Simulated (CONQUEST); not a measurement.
Crystal: BaO.

```
CELL_PARAMETERS angstrom
3.88909 0.00000 0.00000
0.00000 3.88909 0.00000
0.00000 0.00000 5.50000
ATOMIC_POSITIONS crystal
Ba 0.00000 0.00000 0.00000
Ba 0.50000 0.50000 0.50000
O 0.00000 0.00000 0.50000
O 0.50000 0.50000 0.00000
```

Base run:

| Item | Value |
| --- | --- |
| Program | CONQUEST 1.3 |
| Functional | PBE |
| Potentials or basis | PseudoDojo NC PBE, DZP, grid cutoff 150 Ha |
| k mesh | 7 × 7 × 5 |
| Occupations | fermi-dirac, width 0.05 eV |
| Spin | no spin polarisation |

Its results: band gap on the k mesh 1.84 eV; pressure 5.0 GPa.

**Question.** The run is repeated on the same cell with these changes: potentials or basis from PseudoDojo NC PBE, DZP, grid cutoff 150 Ha to PseudoDojo NC PBE, SZP, grid cutoff 150 Ha. What comes out?

**Answer.** Band gap on the k mesh 1.56 eV; pressure 6.0 GPa.

Caveats: spin-orbit coupling is left out, which moves the levels of the heavy elements; an odd mesh through Γ misses points on the zone boundary, where band edges often lie; the basis of atomic orbitals isn't converged, which shifts pressures, moduli and gaps; the run breaks the cell's symmetry a little; the atomic basis is small (some runs).

Of two timed runs behind this (PBE single point), the shorter needed 99 s of wall time and the longer 2.1 min, on one thread of Intel Xeon Platinum 8488C (Sapphire Rapids). Launch command: `OMP_NUM_THREADS=1 Conquest`. The hosts were shared, so the times are rough.
